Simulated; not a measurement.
**LiMnAs: energy against total moment**

Level of theory: DFT PBE, scalar-relativistic, plane waves, PAW.

```
Li Mn As
1.0
     4.26300    0.00000    0.00000
     0.00000    4.26300    0.00000
     0.00000    0.00000    6.17900
Li Mn As
2 2 2
Direct
  0.00000 0.00000 0.50000
  0.50000 0.50000 0.50000
  0.00000 0.00000 0.00000
  0.50000 0.50000 0.00000
  0.00000 0.50000 0.75800
  0.50000 0.00000 0.24200
```

| Property | Result |
| --- | --- |
| plane-wave cutoff | 420 eV |
| Γ-centred k-mesh | 8×8×6 |
| occupation rule | Gaussian smearing, 0.1 eV |

The total moment of the cell is held at each value, at fixed atoms.

Site moments are spin moments in atom-centred spheres that scale with the neighbour distance.

```tsv
held moment (μB/cell)	E above lowest (meV/atom)	P (GPa)	site moments (μB)
0.00	302.9	-14.2	none over 0.05
1.25	?	?	?
2.50	194.0	-12.9	Mn +1.48 (×2), As -0.14 (×2)
3.75	?	?	?
5.00	?	?	?
6.25	44.6	-7.1	Mn +3.10 (×2), As -0.12 (×2)
7.50	3.0	-4.2	Mn +3.53 (×2), As -0.08 (×2)
8.75	0.0	-1.0	Mn +3.89 (×2)
10.00	57.2	2.6	Li +0.06 (×2), Mn +4.19 (×2), As +0.12 (×2)
```

Q: Fill in the withheld rows.

A: The withheld rows:

```json
{"held moment (μB/cell)": "1.25", "E above lowest (meV/atom)": "263.6", "P (GPa)": "-13.7", "site moments (μB)": "Mn +0.77 (×2), As -0.08 (×2)"}
{"held moment (μB/cell)": "3.75", "E above lowest (meV/atom)": "141.9", "P (GPa)": "-11.6", "site moments (μB)": "Mn +2.03 (×2), As -0.14 (×2)"}
{"held moment (μB/cell)": "5.00", "E above lowest (meV/atom)": "97.3", "P (GPa)": "-9.6", "site moments (μB)": "Mn +2.58 (×2), As -0.13 (×2)"}
```

Cost: 9 runs of about 5.2 core-minutes in all, on Intel Xeon (Ice Lake) (shared hosts).